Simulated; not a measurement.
Method: DFT r2SCAN, scalar-relativistic, plane waves, PAW.

Structure of LiNbO3:

```yaml
crystal:
  lattice:
    - [2.79585, -4.38428, 0.00530]
    - [2.79585, 4.38428, 0.00530]
    - [-0.60793, 0.00000, 9.79753]
  atoms:
    - { symbol: Li, position: [0.63088, 0.36912, 0.75000] }
    - { symbol: Li, position: [0.75148, 0.24852, 0.25000] }
    - { symbol: Li, position: [0.24852, 0.75148, 0.75000] }
    - { symbol: Li, position: [0.36912, 0.63088, 0.25000] }
    - { symbol: Nb, position: [0.82248, 0.67605, 0.48645] }
    - { symbol: Nb, position: [0.32395, 0.17752, 0.01355] }
    - { symbol: Nb, position: [0.17752, 0.32395, 0.51355] }
    - { symbol: Nb, position: [0.67605, 0.82248, 0.98645] }
    - { symbol: O, position: [0.15781, 0.00029, 0.60068] }
    - { symbol: O, position: [0.99971, 0.84219, 0.89932] }
    - { symbol: O, position: [0.60713, 0.51604, 0.11720] }
    - { symbol: O, position: [0.48396, 0.39287, 0.38280] }
    - { symbol: O, position: [0.05662, 0.55531, 0.37550] }
    - { symbol: O, position: [0.94338, 0.44469, 0.62450] }
    - { symbol: O, position: [0.55531, 0.05662, 0.87550] }
    - { symbol: O, position: [0.44469, 0.94338, 0.12450] }
    - { symbol: O, position: [0.00029, 0.15781, 0.10068] }
    - { symbol: O, position: [0.84219, 0.99971, 0.39932] }
    - { symbol: O, position: [0.51604, 0.60713, 0.61720] }
    - { symbol: O, position: [0.39287, 0.48396, 0.88280] }
```

Cutoff 500 eV; k points 6×6×4 on the computed 20-atom cell (Γ-centred); Gaussian smearing, width 0.02 eV; no spin polarisation.

Levels along Γ–Y–M–A–Γ | L2–Γ–V2, in eV from a zero inside the gap, sorted by energy at each point. Points in fractions of the primitive reciprocal vectors: Γ (0.000 0.000 0.000), Y (-0.500 0.500 0.000), M (-0.500 0.500 0.500), A (0.000 0.000 0.500), L2 (-0.500 0.000 0.500), V2 (-0.500 0.000 0.000).
```csv
point,"k (1/Å, with 2π)",band 65,band 66,band 67,band 68,band 69,band 70,band 71
Γ,0.000,-2.35,-2.32,-2.20,-2.05,2.37,2.39,2.77
-,0.143,-2.38,-2.32,-2.23,-2.04,2.34,2.37,2.75
-,0.287,-2.45,-2.34,-2.32,-2.04,2.27,2.31,2.67
-,0.430,-2.49,-2.35,-2.34,-2.07,2.19,2.21,2.59
-,0.573,-2.48,-2.35,-2.35,-2.15,2.11,2.15,2.52
Y,0.717,-2.40,-2.37,-2.37,-2.19,2.08,2.12,2.50
-,0.781,-2.40,-2.39,-2.35,-2.20,2.08,2.12,2.50
-,0.845,-2.43,-2.36,-2.33,-2.21,2.09,2.12,2.51
-,0.909,-2.42,-2.34,-2.32,-2.22,2.09,2.11,2.52
-,0.973,-2.40,-2.35,-2.28,-2.23,2.10,2.11,2.54
M,1.037,-2.38,-2.38,-2.25,-2.25,2.10,2.10,2.57
-,1.181,-2.37,-2.37,-2.27,-2.27,2.13,2.13,2.58
-,1.324,-2.41,-2.41,-2.24,-2.24,2.21,2.21,2.62
-,1.467,-2.48,-2.48,-2.19,-2.19,2.29,2.29,2.69
-,1.610,-2.40,-2.40,-2.17,-2.17,2.35,2.35,2.79
A,1.754,-2.31,-2.31,-2.17,-2.17,2.37,2.37,2.80
-,1.818,-2.36,-2.28,-2.20,-2.15,2.37,2.38,2.80
-,1.882,-2.40,-2.25,-2.23,-2.11,2.37,2.38,2.79
-,1.946,-2.39,-2.26,-2.22,-2.08,2.37,2.38,2.78
-,2.010,-2.38,-2.29,-2.21,-2.06,2.37,2.38,2.77
Γ,2.074,-2.35,-2.32,-2.20,-2.05,2.37,2.39,2.77
L2,2.074,-2.51,-2.40,-2.32,-2.20,2.06,2.18,2.46
-,2.219,-2.44,-2.37,-2.32,-2.19,2.10,2.20,2.50
-,2.365,-2.39,-2.35,-2.31,-2.16,2.18,2.25,2.59
-,2.510,-2.40,-2.35,-2.26,-2.11,2.26,2.32,2.70
-,2.655,-2.37,-2.35,-2.21,-2.06,2.34,2.37,2.76
Γ,2.800,-2.35,-2.32,-2.20,-2.05,2.37,2.39,2.77
-,2.933,-2.38,-2.33,-2.21,-2.06,2.34,2.37,2.76
-,3.067,-2.44,-2.31,-2.26,-2.09,2.27,2.31,2.71
-,3.200,-2.47,-2.34,-2.28,-2.14,2.17,2.25,2.60
-,3.334,-2.46,-2.38,-2.28,-2.19,2.08,2.21,2.50
V2,3.467,-2.43,-2.39,-2.29,-2.20,2.04,2.20,2.46
```

This form isn't the usual stable structure of the compound.

Cost: 1 run of about 17 core-minutes, on Intel Xeon Processor @ 2.50GHz (Skylake/Cascade Lake) (shared hosts).